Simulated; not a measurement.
The system is NiI2.

```
I Ni
1.0
     1.94600    1.12352    6.54467
    -1.94600    1.12352    6.54467
     0.00000   -2.24705    6.54467
I Ni
2 1
Cartesian
  0.0000 0.0000 14.7255
  0.0000 0.0000 4.9085
  0.0000 0.0000 0.0000
```

Base run:

* Program: an electronic-structure code
* Functional: PBEsol
* Potentials or basis: built-in PAW
* Cutoff: 420 eV (not typed: the program's choice for these potentials)
* k mesh: 7 × 7 × 7
* Occupations: fermi-dirac, width 0.05 eV
* Spin: collinear spin, ferromagnetic start
* Starting moments: [0.0, 0.0, 1.0] μB
* Fixed moment: 1 μB

Its results: pressure -4.9 GPa; site moments I +0.08; Ni +0.76 μB; largest force 1.022 eV/Å.

Q: The run is repeated on the same cell with these changes: fixed moment from 1 μB to 1.5 μB; moments at the start from [0.0, 0.0, 1.0] to [0.0, 0.0, 1.5]. What comes out?

A: Pressure -4.2 GPa; site moments I +0.15; Ni +1.05 μB; largest force 1.009 eV/Å.

Caveats: the total moment is fixed, so each spin has its own Fermi level; the PAW data sets come from PBE, with cores solved anew for the run's functional, which leaves a small shift of forces and pressure; forces of over 1 eV/Å show positions far from the minimum, so gaps and moduli don't describe the material at rest; the thresholds are loose for stress.

Run times: of two timed runs behind this (PBEsol single point; inputs of 3 atoms), the shorter needed 4.8 s of wall time and the longer 7 s, on 2 threads of Intel Xeon 6975P-C (Granite Rapids). Launch command: `dft run input.yaml --threads 2 --pin off --max-ram 5632MiB --backend cpu --events-out ev --progress --plain --runs-dir out`. The hosts were shared, so the times are rough. The program was a development build.
